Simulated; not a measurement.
Run this with the program through its Python package and show what comes out.

Script `eps_na3p.py`:
```python
"""High-frequency dielectric tensor and Born charges of Na3P."""

import warnings

import dft as az
import numpy as np


def main() -> None:
    warnings.simplefilter("ignore", az.DeckWarning)

    vectors = np.array([
        [4.98, 0.0, 0.0],
        [-2.49, 4.312807, 0.0],
        [0.0, 0.0, 8.797],
    ])
    cell = (
        az.Lattice.of(vectors)
        .atom("Na", (0.0, 0.0, 0.25))
        .atom("Na", (0.0, 0.0, 0.75))
        .atom("Na", (1 / 3, 2 / 3, 0.583))
        .atom("Na", (2 / 3, 1 / 3, 0.083))
        .atom("Na", (1 / 3, 2 / 3, 0.917))
        .atom("Na", (2 / 3, 1 / 3, 0.417))
        .atom("P", (1 / 3, 2 / 3, 0.25))
        .atom("P", (2 / 3, 1 / 3, 0.75))
    )

    # an insulator: whole occupations
    job = cell.calculation()
    job = job.functional("PBEsol")
    job = job.kpoints(6, 6, 2)
    job = job.occupations("fixed")
    job = job.dielectric()
    outcome = job.run(threads=1, pin="off")
    response = outcome.dielectric
    eps = np.asarray(response.eps_inf)

    print(f"mean eps_inf {np.trace(eps) / 3:.3f}, fraction of exact exchange 1/eps = {3 / np.trace(eps):.3f}")
    print(np.array2string(eps, precision=3, suppress_small=True))
    for site, z in zip(outcome.lattice.sites, response.zstar_e):
        print(f"{site.symbol:2s} Z* trace/3 = {np.trace(z) / 3:+.3f} e")
    print(f"charge neutrality missed by {response.zstar_sum_residual_pre_e:.4f} e before the sum rule")


if __name__ == "__main__":
    main()
```

`python eps_na3p.py` gives:
```text
RunWarning: field response: inside a basis, on 14×14×8 points, no mesh in reach settles it: take ε∞, Z* and everything formed from them with what they may err, as stated (eps_inf_uncertainty, [...]
mean eps_inf 8.546, fraction of exact exchange 1/eps = 0.117
[[ 8.605  0.     0.   ]
 [-0.     8.605  0.   ]
 [ 0.     0.     8.428]]
Na Z* trace/3 = +0.902 e
Na Z* trace/3 = +0.902 e
Na Z* trace/3 = +0.962 e
Na Z* trace/3 = +0.962 e
Na Z* trace/3 = +0.962 e
Na Z* trace/3 = +0.962 e
P  Z* trace/3 = -2.826 e
P  Z* trace/3 = -2.826 e
charge neutrality missed by 0.0087 e before the sum rule
```
(Warnings from the package without file and line, shortened.)

Notes:
- Under fixed occupations the level called the Fermi level is the highest filled one on the SCF mesh; off the mesh a filled band can lie a little above it.
- Averages over directions belong to no single polarisation, least of all in layered crystals.
- Pressure is positive in compression.
- The mesh doesn't settle the field response to the digits printed.
- The starting cell is as deposited in a crystallographic database; the results hold for this polymorph, which needn't be the stable one.
- This is the electronic (clamped-ion) response; a semilocal gap that is too small tends to raise it. The typed mesh is that of the SCF; the response is solved on denser meshes that the run picks.
- The script silences the warnings on its input, which a real study should read.
- Hardware and time: 5.8 min on 1 thread of Intel(R) Xeon(R) Platinum 8259CL CPU @ 2.50GHz (Skylake/Cascade Lake), on a shared host, peak memory 2.6 GiB.
